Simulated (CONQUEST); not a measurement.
Crystal: GaP.

```
Ga P
1.0
     3.84172    0.00000    0.00000
     0.00000    6.33293    0.00000
     0.00000    0.00000    6.65405
Ga P
4 4
Direct
  0.00000 0.00005 0.66667
  0.50000 0.00005 0.16667
  0.00000 0.50005 0.33333
  0.50000 0.50005 0.83333
  0.00000 0.37395 0.66667
  0.50000 0.37395 0.16667
  0.00000 0.87395 0.33333
  0.50000 0.87395 0.83333
```

Measurements of this composition are mostly on another form, of space group No. 216.

Base run:

```yaml
Program: CONQUEST 1.3
Functional: PBE
Potentials_or_basis: PseudoDojo NC PBE, DZ, grid cutoff 120 Ha
k_mesh: 7 × 4 × 4
Occupations: fermi-dirac, width 0.05 eV
Spin: no spin polarisation
```

Its results: band gap on the k mesh 1.72 eV; pressure 5.0 GPa; largest force 0.036 eV/Å.

**Question.** After a change of settings the same cell gave: band gap on the k mesh 1.35 eV; pressure 3.5 GPa; largest force 0.031 eV/Å. Which change was it?
A. potentials or basis from PseudoDojo NC PBE, DZ, grid cutoff 120 Ha to PseudoDojo NC PBE, SZP, grid cutoff 120 Ha; k mesh from 7 × 4 × 4 to 6 × 4 × 4
B. potentials or basis from PseudoDojo NC PBE, DZ, grid cutoff 120 Ha to PseudoDojo NC PBE, SZP, grid cutoff 120 Ha; k mesh from 7 × 4 × 4 to 4 × 3 × 3
C. potentials or basis from PseudoDojo NC PBE, DZ, grid cutoff 120 Ha to PseudoDojo NC PBE, SZP, grid cutoff 120 Ha; k mesh from 7 × 4 × 4 to 5 × 3 × 3
D. potentials or basis from PseudoDojo NC PBE, DZ, grid cutoff 120 Ha to PseudoDojo NC PBE, DZP, grid cutoff 120 Ha

**Answer.** D.

Caveats: an odd mesh through Γ misses points on the zone boundary, where band edges often lie; the basis of atomic orbitals isn't converged, which shifts pressures, moduli and gaps; the atomic basis is small (some runs); the box holds several primitive cells, so bands are folded and the points are those of the box's own zone (some runs).

Timing: 8 timed runs behind this (PBE single point) needed 13 s to 1.9 min of wall time each (median 54 s), on one thread of AMD EPYC 9R45 (Zen 5) or Intel Xeon Platinum 8259CL (Skylake/Cascade Lake). Launch command: `Conquest`. The hosts were shared with other jobs, which can slow a run.
